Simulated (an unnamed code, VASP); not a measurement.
**Cross-check of PtS2 between VASP and the unnamed code**

Wanted: the spread between two codes on one cell, functional and k mesh. The cell is taken from a series of runs on this material, whose earlier steps may have relaxed, scaled, displaced or heated it; both programs get it as it stands.

Calculated with the unnamed code; plane waves, with VASP 6.6.1 beside it; PBE.

## (1) The structure

Symmetry: P-3m1, No. 164, trigonal system. The conventional cell has a = 3.543 Å, b = 3.543 Å, c = 5.039 Å, α = 90.00°, β = 90.00°, γ = 120.00°. Nearest to Pt lie 6 S at 2.34 Å. S has 3 Pt at 2.34 Å nearest. Farther neighbours and most contacts between anions are not listed.

Coordinates:

```cif
data_structure
_symmetry_space_group_name_H-M 'P 1'
_symmetry_Int_Tables_number 1
_cell_length_a 3.5432
_cell_length_b 3.5432
_cell_length_c 5.0388
_cell_angle_alpha 90.000
_cell_angle_beta 90.000
_cell_angle_gamma 120.000
_cell_volume 54.78
loop_
_atom_site_label
_atom_site_type_symbol
_atom_site_fract_x
_atom_site_fract_y
_atom_site_fract_z
_atom_site_occupancy
Pt1 Pt 0.00000 0.00000 0.00000 1
S2 S 0.66667 0.33333 0.77300 1
S3 S 0.33333 0.66667 0.22700 1
```

## (2) VASP: single point, PBE, pair 1

With cell and atoms fixed, the geometry can't cause a difference; cores, projectors, grids and the points listed under the comparison can.

Lines of VASP's logs that name or quote its potential files are left out.

INCAR reads:

```
SYSTEM = PtS2
PREC = Accurate
ENCUT = 500
EDIFF = 1E-06
NELM = 120
ISMEAR = -1
SIGMA = 0.02
LREAL = .FALSE.
ALGO = Normal
GGA = PE
NBANDS = 17
LASPH = .TRUE.
LORBIT = 11
LWAVE = .FALSE.
LCHARG = .FALSE.
ISIF = 2
GGA_COMPAT = .FALSE.
EFERMI = MIDGAP
KPAR = 2
```

POSCAR reads:

```
PtS2
1.0
    3.5432000000      0.0000000000      0.0000000000
   -1.7716000000      3.0685012107      0.0000000000
    0.0000000000      0.0000000000      5.0388000000
Pt S
1 2
Direct
    0.0000000000      0.0000000000      0.0000000000
    0.6666666667      0.3333333333      0.7730000000
    0.3333333333      0.6666666667      0.2270000000
```

KPOINTS reads:

```
Automatic mesh
0
Gamma
12 12 6
0 0 0
```

Potentials, in the order of the species: Pt and S (PBE family, release 64).

Started as:

```bash
$ mpirun -np 2 vasp_std
```

Numbers of over 12 decimals in the logs are rounded to 6 here.

What it wrote:

```text
[banner, memory and clock lines left out]
running    2 mpi-ranks, on    1 nodes
 distrk:  each k-point on    1 cores,    2 groups
 distr:  one band on    1 cores,    1 groups

 POSCAR found type information on POSCAR PtS
 POSCAR found :  2 types and       3 ions
 LDA part: xc-table for (Slater+PW92), standard interpolation
 POSCAR, INCAR and KPOINTS ok, starting setup
 FFT: planning ... GRIDC
 FFT: planning ... GRID_SOFT
 FFT: planning ... GRID
 WAVECAR not read
 entering main loop
       N       E                     dE             d eps       ncg     rms          rms(c)
DAV:   1     0.110821118456E+03    0.11082E+03   -0.10356E+04  3448   0.112E+03
DAV:   2    -0.117236282451E+02   -0.12254E+03   -0.11892E+03  4224   0.226E+02
DAV:   3    -0.166167037703E+02   -0.48931E+01   -0.48664E+01  4321   0.472E+01
DAV:   4    -0.166684417127E+02   -0.51738E-01   -0.51715E-01  4532   0.529E+00
DAV:   5    -0.166693495894E+02   -0.90788E-03   -0.90774E-03  4527   0.673E-01    0.201E+01
DAV:   6    -0.154905354903E+02    0.11788E+01   -0.69502E+00  3464   0.258E+01    0.128E+01
DAV:   7    -0.152945863961E+02    0.19595E+00   -0.12365E+00  3497   0.114E+01    0.632E+00
DAV:   8    -0.152744968158E+02    0.20090E-01   -0.59895E-02  3936   0.188E+00    0.118E+00
DAV:   9    -0.152709495513E+02    0.35473E-02   -0.11489E-02  4171   0.110E+00    0.197E-01
DAV:  10    -0.152711911869E+02   -0.24164E-03   -0.12893E-03  4400   0.248E-01    0.117E-01
DAV:  11    -0.152712547758E+02   -0.63589E-04   -0.78572E-05  4139   0.711E-02    0.278E-02
DAV:  12    -0.152712555457E+02   -0.76997E-06   -0.18924E-05  4382   0.430E-02    0.107E-02
DAV:  13    -0.152712568187E+02   -0.12730E-05   -0.16576E-06  3311   0.101E-02    0.335E-03
DAV:  14    -0.152712570674E+02   -0.24867E-06   -0.41978E-07  2106   0.415E-03
   1 F= -.15271257E+02 E0= -.15271257E+02  d E =-.955875E-11
```

OUTCAR, selected parts (step 2):

```text
ion  position               nearest neighbor table
   1  0.000  0.000  0.000-   2 2.34   3 2.34   2 2.34   3 2.34   2 2.34   3 2.34
   2  0.667  0.333  0.773-   1 2.34   1 2.34   1 2.34
   3  0.333  0.667  0.227-   1 2.34   1 2.34   1 2.34

  LATTYP: Found a hexagonal cell.
 ALAT       =     3.5432000000
 C/A-ratio  =     1.4221043125

 Subroutine GETGRP returns: Found 12 space group operations
 (whereof 12 operations were pure point group operations)

The static configuration has the point symmetry D_3d.

 Found    100 irreducible k-points:

   k-points           NKPTS =    100   k-points in BZ     NKDIM =    100   number of bands    NBANDS=     17

   dimension x,y,z NGX =    28 NGY =   28 NGZ =   40
   dimension x,y,z NGXF=    56 NGYF=   56 NGZF=   80

   ENCUT  =  500.0 eV  36.75 Ry    6.06 a.u.   6.46  6.46  9.19*2*pi/ulx,y,z

   NELECT =      22.0000    total number of electrons

 k-points in reciprocal lattice and weights: Automatic mesh
   0.00000000  0.00000000  0.00000000       0.001
   0.08333333  0.00000000  0.00000000       0.007
   0.16666667  0.00000000  0.00000000       0.007
   0.25000000  0.00000000  0.00000000       0.007
   0.33333333  0.00000000  0.00000000       0.007
   0.41666667  0.00000000  0.00000000       0.007
   0.50000000  0.00000000  0.00000000       0.003
   0.08333333  0.08333333  0.00000000       0.007
   0.16666667  0.08333333  0.00000000       0.014
[...]
0.33333333  0.25000000  0.50000000       0.014
   0.33333333  0.33333333  0.50000000       0.002

 average (electrostatic) potential at core
       1 -68.4463       2 -85.3481       3 -85.3481

 E-fermi :   7.2074

 k-point     1 :       0.0000    0.0000    0.0000
  band No.  band energies     occupation
    ...
      7       2.7628      2.00000
      8       4.9462      2.00000
      9       5.5964      2.00000
     10       5.5964      2.00000
     11       6.6165      2.00000
     12       9.1959      0.00000
     13       9.1959      0.00000
     14      11.5320      0.00000
     15      12.5125      0.00000
     16      14.6632      0.00000
    ...

 k-point     2 :       0.0833    0.0000    0.0000
  band No.  band energies     occupation
    ...
      7       2.6879      2.00000
      8       4.6458      2.00000
      9       5.6007      2.00000
     10       5.6087      2.00000
     11       6.6764      2.00000
     12       8.7813      0.00000
     13       9.1163      0.00000
     14      12.0402      0.00000
     15      12.8668      0.00000
     16      14.4490      0.00000
    ...

 k-point     3 :       0.1667    0.0000    0.0000
  band No.  band energies     occupation
    ...
      7       2.5271      2.00000
      8       4.0929      2.00000
      9       5.5127      2.00000
     10       5.5411      2.00000
     11       6.6042      2.00000
     12       8.2853      0.00000
     13       9.0140      0.00000
     14      12.5829      0.00000
     15      13.5994      0.00000
     16      14.5572      0.00000
    ...

  Total        3.9546201      3.9546201      3.4463890      0.0000000      0.0000000      0.0000000
  in kB      115.6554926    115.6554926    100.7919368      0.0000000      0.0000000      0.0000000
  external PRESSURE =     110.7009740 kB  Pullay stress =       0.0000000 kB

  energy-cutoff  :      500.00
  volume of cell :       54.78
      direct lattice vectors                 reciprocal lattice vectors
     3.543200000  0.000000000  0.000000000     0.282230752  0.162946001  0.000000000
    -1.771600000  3.068501211  0.000000000     0.000000000  0.325892001  0.000000000
     0.000000000  0.000000000  5.038800000     0.000000000  0.000000000  0.198459951

 POSITION                                       TOTAL-FORCE (eV/Angst)
 -----------------------------------------------------------------------------------
      0.00000      0.00000      0.00000         0.000000     -0.000000      0.000000
      1.77160      1.02283      3.89499         0.000000     -0.000000     -1.213206
     -0.00000      2.04567      1.14381        -0.000000      0.000000      1.213206
 -----------------------------------------------------------------------------------
    total drift:                                0.000000     -0.000000      0.000000

  FREE ENERGIE OF THE ION-ELECTRON SYSTEM (eV)
  ---------------------------------------------------
  free  energy   TOTEN  =       -15.2712570674 eV

  energy  without entropy=      -15.2712570674  energy(sigma->0) =      -15.27125707

 total charge
# of ion       s       p       d       tot
------------------------------------------
    1        0.731   0.874   8.027   9.632
    2        1.360   2.309   0.000   3.669
    3        1.360   2.309   0.000   3.669
--------------------------------------------------
tot          3.450   5.491   8.027  16.969

[... 3 further parts left out ...]
```

The run ends at a pressure of 11.07 GPa, with forces up to 1.2 eV/Å.

## (3) the unnamed code: single point, PBE, pair 1

The unnamed code runs on its default PAW (the set named soft_2) files.

The same cell, functional, mesh and smearing now go to the unnamed code, which takes its cutoff from its data sets.

input.yaml reads:

```yaml
crystal:
  lattice:
    - [3.5432, 0.0, 0.0]
    - [-1.7716, 3.0685012107, 0.0]
    - [0.0, 0.0, 5.0388]
  atoms:
    - { symbol: Pt, position: [0.0, 0.0, 0.0] }
    - { symbol: S, position: [0.6666666667, 0.3333333333, 0.773] }
    - { symbol: S, position: [0.3333333333, 0.6666666667, 0.227] }
kpoints:
  mp_grid: { grid: [12, 12, 6] }
scf:
  occupations: { method: fermi_dirac, width: 0.02 }
  n_extra_bands: 12
hamiltonian:
  xc: pbe
  pseudopotentials: { kind: paw }
output:
  forces: true
  stress: true
  efg: { contact_densities: true }
  dos:
    projected: true
    de: 0.05
    e_range: [-30, 12]
    nscf_kmesh: { grid: [12, 12, 8] }
```

Started as:

```bash
$ dft run input.yaml --threads 2 --pin off --max-ram 4096MiB --backend cpu --events-out ev --progress --plain --runs-dir out
```

What it wrote:

```text
scf.n_extra_bands = 12 over 15 filled bands (N_el = 30.0): the run solves 27 bands
Pt: output.efg is read without spin–orbit coupling, which moves field gradients at and beside such atoms by some per cent and up to a factor of two; PAW files take it under magnetization.noncollinear and magnetization.spin_orbit
Engine: dft, x86_64-unknown-linux-gnu
Pseudopotentials: kind: paw
Pseudopotential: Pt, paw, valence charge 18, recommended cutoff 420 eV (normal), Pt.paw
Pseudopotential: S, paw, valence charge 6, recommended cutoff 420 eV (normal), S.paw
Functional definition: PBE
  parameter kappa = 0.804
  parameter beta = 0.066725
  exchange = pbe_x(kappa = kappa, mu = beta*pi^2/3)
  correlation = pbe_c(beta = beta)
Crystal: 3 atoms, lattice volume = 54.783 Å³
Basis set: ecut = 420 eV, 1043 PW (Γ), exchange–correlation on 48×48×72 points (8 copies of the dense FFT grid, shifted against one another)
Bands: 27, of which v1, the nominal top of the filled ones, is band 15 counted from 1 (14 counted from 0)
Symmetry: 12 space group operations
Space group: P-3m1 (ITA 164), of the structure as read, at distance tolerance 3.8e-5 Å
k-points: 100 of 864
Non-local potential: Pt, projectors of the file, l = 0: 3, l = 1: 2, l = 2: 2, l = 3: 1
Non-local potential: S, projectors of the file, l = 0: 2, l = 1: 2, l = 2: 2
PAW form: soft (Blöchl's): semilocal exchange-correlation on the pseudo side does not see the compensation charge
PAW one-centre angular grid: Pt, 590 points (default); XC on 64 Gauss nodes
PAW one-centre angular grid: S, 110 points (default); XC on 64 Gauss nodes
Initial density: superposition of atomic densities (neutral atoms: chi_scale 0, normalization atom), corrected by the library's trained network
Initial wavefunctions: pseudopotential atomic-orbital guess
Functional: x = pbe(κ = 0.804, μ = 0.219515), c = pbe(β = 0.066725)
SCF iter   1: F=—  HF=-14328.057935 eV  |F-HF|=—  |Δ(HF+E_count)|=         —  Δρ=3.36e-3  dr2=5.94e-3  ethr=1.77e-3  ⟨swp⟩=6.2  Hψ=13831  notcnv=0  defer=124
preconditioner: auto → Resta (q_TF=auto, 2.468 Å⁻¹)  ε∞=3.5  [insulator: Δε(μ)=0.858 eV  Ē_g=14.801 eV  σ=0.020 eV  W_gap=1.00  n_scr=20 (ndim 8)  ℏωp=23.5 eV  f_vac=0.021  D(μ)=0.00/eV (n_scr^D=0)  ε∞_Penn≈3.5]
SCF iter   2: F=—  HF=-14328.057464 eV  |F-HF|=—  |Δ(HF+E_count)|=   4.71e-4  Δρ=1.67e-3  dr2=1.68e-3  ethr=1.98e-5  ⟨swp⟩=2.1  Hψ=5175  notcnv=0  defer=549
SCF iter   3: F=—  HF=-14328.057605 eV  |F-HF|=—  |Δ(HF+E_count)|=   1.41e-4  Δρ=3.98e-4  dr2=9.67e-5  ethr=5.61e-6  ⟨swp⟩=2.0  Hψ=3732  notcnv=0  defer=549
SCF iter   4: F=—  HF=-14328.057609 eV  |F-HF|=—  |Δ(HF+E_count)|=   4.44e-6  Δρ=1.51e-4  dr2=1.21e-5  ethr=3.22e-7  ⟨swp⟩=2.2  Hψ=2851  notcnv=0  defer=549
SCF iter   5: F=—  HF=-14328.057615 eV  |F-HF|=—  |Δ(HF+E_count)|=   6.33e-6  Δρ=1.17e-4  dr2=1.00e-5  ethr=4.04e-8  ⟨swp⟩=2.4  Hψ=3283  notcnv=0  defer=549
SCF iter   6: F=—  HF=-14328.057614 eV  |F-HF|=—  |Δ(HF+E_count)|=   1.16e-6  Δρ=1.93e-5  dr2=1.99e-7  ethr=3.33e-8  ⟨swp⟩=2.6  Hψ=3193  notcnv=0  defer=549
SCF iter   7: F=-14328.057615 eV  HF=-14328.057615 eV  |F-HF|=8.03e-9  |Δ(HF+E_count)|=   2.70e-7  Δρ=2.68e-6  dr2=2.67e-9  ethr=3.33e-10  ⟨swp⟩=9.4  Hψ=12867  notcnv=0
SCF 1 converged in 7 iterations: F = -14328.057615 eV  dr2 = 2.67e-9
  greatest PAW one-centre occupation: 1.000 electrons in one spin orbital (limit 2), on the Pt atom at site 0 (counted from 0), in its partial waves of l = 0
NSCF: frozen V_eff on 131 k-points
SCF converged after 7 iterations
Free energy (F): -14328.057615 eV
Harris-Foulkes:  -14328.057615 eV  (|F-HF|=8.03e-9)
Internal energy: -14328.057615 eV  (E = F + TS)
E sigma→0 (E₀):  -14328.057615 eV
Fermi energy:    11.437103 eV
--- Per-component energies (eV) ---
  E_band       = -320.279541
  E_kinetic    = 855.116220
  E_local      = -3139.943848  (includes V_loc(G=0)·N_el)
  E_nonlocal   = 255.086776
  E_hartree    = 1243.845269
  E_xc         = -457.839917
  E_vxc        = -480.233255  (∫ρ·V_xc dr)
  E_paw        = -10654.117929  (= ΣΔE_a)
  E_vpaw       = -297.994805  (= ΣTr[D̂ρ^β])
  E_aug_tail   = 0.000189  (compensation charges beyond the density's cutoff)
  E_ewald      = -2430.204375
  E_smearing   = -0.000000  (= −TS)
  E_closure    = 0.000000  (closes the sum)
  Σ components = -14328.057615   (vs F -14328.057615, Δ=0.00e0)
--- Forces (eV/Å), atoms counted from 1 ---
  atom   1  Pt    -0.00000000     0.00000000     0.00000000
  atom   2  S      0.00000000    -0.00000000    -1.25718128
  atom   3  S     -0.00000000     0.00000000     1.25718128
  max |Σ_I F_I| component: 9.25e-18 eV/Å
--- Stress (GPa, compression-positive) ---
       12.182403       0.000000       0.000000
        0.000000      12.182403       0.000000
       -0.000000       0.000000      10.421289
  P = ⅓ Tr σ = 11.5954 GPa (115.954 kbar)
--- PAW observables at the nuclei: V_zz in 10²¹ V/m², potentials from the cell's mean, atoms counted from 1 ---
  atom   1  Pt V_zz =    +9.423722   η = 0.0000   by run symmetry: allowed
            electrostatic potential = -16112.503698 V   contact ρ = 12084602.664259 e/Å³
  atom   2  S  V_zz =    -7.166915   η = 0.0000   by run symmetry: allowed
            electrostatic potential = -1637.320497 V   contact ρ = 19771.482463 e/Å³
  atom   3  S  V_zz =    -7.166915   η = 0.0000   by run symmetry: allowed
            electrostatic potential = -1637.320497 V   contact ρ = 19771.482463 e/Å³
--- Band table (eV; the first three rows and the last of 100) ---
  k-point 0: bands = [... 11 lower, 9.1794, 9.8213, 9.8213, 10.8437, 13.4286, 13.4286, 15.7402, 16.7294, ... 8 higher]
  k-point 1: bands = [... 11 lower, 9.0833, 9.7728, 9.7728, 10.5938, 13.5421, 13.5421, 15.8136, 17.1783, ... 8 higher]
  k-point 2: bands = [... 11 lower, 8.7508, 9.6799, 9.6799, 10.2016, 13.7784, 13.7784, 16.1516, 17.9512, ... 8 higher]
  k-point 99: bands = [... 11 lower, 7.3996, 7.4161, 9.0895, 9.0895, 13.1946, 13.1946, 18.1961, 18.8821, ... 8 higher]
```

Elapsed: 6.5 s, on 2 threads of Intel Xeon Platinum 8488C (Sapphire Rapids), shared host; peak memory 0.52 GiB.

Reading the cycles: dr2 is the Hartree energy of the density residual (eV), the measure of convergence; HF is the Harris–Foulkes estimate of the energy, which meets the free energy F at convergence.

## (4) Side by side

Known differences besides the potentials themselves: the data sets hold 30 valence electrons in the unnamed code (on its default PAW (the set named soft_2) files) and 22 in VASP; the cutoff is 420 eV in the unnamed code and 500 eV in VASP. Total energies have different zeros and are not compared.

Both answers:

| quantity | unnamed code | VASP | difference |
| --- | --- | --- | --- |
| pressure (GPa) | 11.60 | 11.07 | +0.53 |
| gap on the k mesh (eV) | 0.840 | 0.845 | -0.004 |

Forces (eV/Å; atoms numbered as in POSCAR):

| atom | unnamed code x, y, z | VASP x, y, z |
| --- | --- | --- |
| Pt1 | 0.000, 0.000, 0.000 | 0.000, 0.000, 0.000 |
| S2 | 0.000, 0.000, -1.257 | 0.000, 0.000, -1.213 |
| S3 | 0.000, 0.000, 1.257 | 0.000, 0.000, 1.213 |

The forces differ by 21 meV/Å r.m.s., which is 3.6 % of the r.m.s. force of 0.572 eV/Å (both taken over all components). A gap on the mesh is an upper bound, since the band edges may lie between its points; neither run holds spin-orbit coupling, which can move the band edges of a compound of Pt.

## (5) Further runs

Further runs change the set-up of one program: the unnamed code's method, potentials or start, or VASP's data sets, cutoff or form of LDA. The table gives the unnamed code less VASP for each quantity, since a change that brings one quantity closer may part another.

| run | r.m.s. force difference (meV/Å) | pressure (GPa) | gap on the k mesh (eV) |
| --- | --- | --- | --- |
| as above | 21 | 0.53 | -0.0040 |
| VASP with the data sets Pt_sv_GW and S | 12 | 1.4 | -0.0055 |

(Part 1 of 2 ends here.)

[Lines on the potential files, build, host, timing and source positions are cut from VASP's logs without a mark.]

[Logs are printed without paths, hosts, clocks, repeated set-up lines and the standing remarks that a program may print on its own settings, such as how far it seeks lower states.]

[Hosts, paths, dates, database ids (printed as entryN), source tags and the programs' standing remarks are cut or masked in the printed files.]

[VASP runs that did not converge can be left out without a line of their own.]
